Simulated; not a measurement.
## KMgH$_{3}$: a fit and a missing row

KMgH$_{3}$, Pm-3m, a = 4.025 Å. The structure is a COD entry; whether it is the stable form wasn't checked. The program: PBE, PAW, 420 eV, Γ-centred 8×8×8 mesh on 5 atoms, Gaussian smearing 0.02 eV; no spin polarisation. Symmetry fixes shape and atoms, so the cell is only scaled; pressure is positive in compression.

```tsv
V (Å³/atom)	P (GPa)
11.477	5.55
11.868	3.84
12.259	2.36
12.650	1.08
13.042	-0.04
13.433	-1.00
13.824	-1.85
14.346	?
```

Question: Take V0 = 13.042 Å³/atom, count pressures from its P0 = -0.04 GPa, fit the third-order Birch–Murnaghan form to the other rows, and predict the missing pressure.

Answer: With the Eulerian strain f = ½[(V0/V)^(2/3) − 1] and y = (P − P0)/[3f(1 + 2f)^(5/2)], the form is the line y = B0 + 1.5 B0 (B0′ − 4) f. Rows (f, y): 0.04448, 33.9; 0.03245, 34.1; 0.02107, 34.2; 0.01028, 34.5; -0.00975, 34.5; -0.01904, 34.9. Means f = 0.01325, y = 34.350; Σ(Δf)² = 0.002986, ΣΔfΔy = -0.04168; the slope is their ratio. y = 34.53 − 13.96 f GPa, so B0 = 34.5 GPa and B0′ = 4 + 2 × (-13.96)/(3 × 34.53) = 3.73. At V = 14.346, f = -0.03078, y = 34.96 and P = -2.79 GPa. The run gave -2.80 GPa, so the fit is 0.01 GPa too high, within twice the rms miss on the fitted rows (0.005 GPa). The form still works here, 22 % of the fitted range beyond its end.

Wall times with 5 atoms in the input, where recorded: PBE cell relaxation, 1.2 s on 4 threads of Intel Xeon Platinum 8488C (Sapphire Rapids); PBE single point (7 runs), 3.3 to 4.3 s each on one thread (processor not recorded). The times give a sense of scale, and aren't a controlled comparison. Some hosts were shared, so the times are rough. The program was a development build.
